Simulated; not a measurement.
**LiZnPO4: Field gradients at the nuclei**

The cell is a measured structure from the Crystallography Open Database (COD) whose atoms were relaxed with PBE, the cell held.

```cif
data_LiZnPO4
_symmetry_space_group_name_H-M 'R3:H'
_symmetry_Int_Tables_number 146
_cell_length_a 13.6280
_cell_length_b 13.6280
_cell_length_c 9.0960
_cell_angle_alpha 90.000
_cell_angle_beta 90.000
_cell_angle_gamma 120.000
loop_
_atom_site_label
_atom_site_type_symbol
_atom_site_symmetry_multiplicity
_atom_site_Wyckoff_symbol
_atom_site_fract_x
_atom_site_fract_y
_atom_site_fract_z
Li1 Li 9 b 0.0137 0.2066 0.4170
Li4 Li 9 b 0.3123 0.4533 0.5807
Zn7 Zn 9 b 0.7872 0.8071 0.7502
Zn10 Zn 9 b 0.2084 0.1927 0.2477
P13 P 9 b 0.9868 0.7902 0.5821
P16 P 9 b 0.8641 0.3206 0.4171
O19 O 9 b 0.9234 0.7943 0.7218
O22 O 9 b 0.0703 0.2019 0.2259
O25 O 9 b 0.9806 0.3263 0.4161
O28 O 9 b 0.9982 0.6827 0.5842
O31 O 9 b 0.2250 0.4476 0.7461
O34 O 9 b 0.4608 0.2060 0.2794
O37 O 9 b 0.9241 0.7939 0.4418
O40 O 9 b 0.7854 0.8914 0.5794
```

One atom of each set is listed; the run and its k-mesh use a cell of 42 atoms with edges of 8.43, 8.43, 8.43 Å.

Method: Kohn–Sham DFT, PBE, plane waves and PAW, scalar-relativistic, 420 eV cutoff, Γ-centred 4×4×4 k-points, Fermi–Dirac smearing 0.02 eV.

C_Q = eQV_zz/h, which is 24.18 MHz for Q = 1 b and V_zz = 10²¹ V/m²; η = (V_xx − V_yy)/V_zz. ν_Q = 3|C_Q|/[2I(2I − 1)].

⁶Li: I = 1, Q = -0.8080 mb; ⁶⁷Zn: I = 5/2, Q = 122.0 mb; ¹⁷O: I = 5/2, Q = -25.58 mb. Nuclear quadrupole moments: year-2017 set (Pyykkö).

Question: Give the quadrupolar parameters of the distinct sites.

Answer: 

```
site  atoms                                                         first shell  C_Q (MHz)     η  ν_Q (MHz)
 Li1      3                                                  4 O at 1.89–1.92 Å      0.001  0.82      0.002
 Li4      3                              4 O at 1.90–1.96 Å; also 1 O at 3.06 Å     -0.002  0.78      0.003
 Zn7      3                              4 O at 1.94–1.97 Å; also 1 O at 3.02 Å       8.41  0.80       1.26
Zn10      3                              4 O at 1.94–1.96 Å; also 1 O at 3.20 Å      -5.28  0.69      0.791
 O19      3                       1 P at 1.55 Å, 1 Li at 1.93 Å, 1 Zn at 1.97 Å      -6.39  0.43      0.959
 O22      3  1 P at 1.55 Å, 1 Li at 1.92 Å, 1 Zn at 1.96 Å; also 1 Zn at 3.20 Å      -6.07  0.47      0.911
 O25      3                       1 P at 1.55 Å, 1 Li at 1.90 Å, 1 Zn at 1.96 Å      -6.11  0.49      0.916
 O28      3                       1 P at 1.55 Å, 1 Li at 1.91 Å, 1 Zn at 1.95 Å      -6.20  0.47      0.930
 O31      3  1 P at 1.56 Å, 1 Li at 1.90 Å, 1 Zn at 1.94 Å; also 1 Zn at 3.02 Å      -6.02  0.54      0.904
 O34      3                       1 P at 1.56 Å, 1 Li at 1.96 Å, 1 Zn at 1.97 Å      -5.82  0.65      0.874
 O37      3                       1 P at 1.55 Å, 1 Li at 1.89 Å, 1 Zn at 1.95 Å      -5.94  0.58      0.891
 O40      3  1 P at 1.55 Å, 1 Li at 1.91 Å, 1 Zn at 1.94 Å; also 1 Li at 3.06 Å      -5.92  0.63      0.888
```

At O19, O22, O28 and O40 V_zz points along its shortest bond, to P (within 12°) in each case.

P has no stable isotope with a ground-state quadrupole moment in the table, so these sites are left out.

With these PAW files V_zz is typically within 2 to 3 % of all-electron values, but misses above 10 % occur on Li.

The relaxation (6 steps) took 2.5 min of wall time (9.6 min of CPU time) and 2.8 GiB at its peak, on 4 threads of AMD EPYC 7B13 (Zen 3) (x86_64; 8 cores open to the job, memory cap 8.0 GiB, no GPU), a shared host with a load of 0.1 a core.
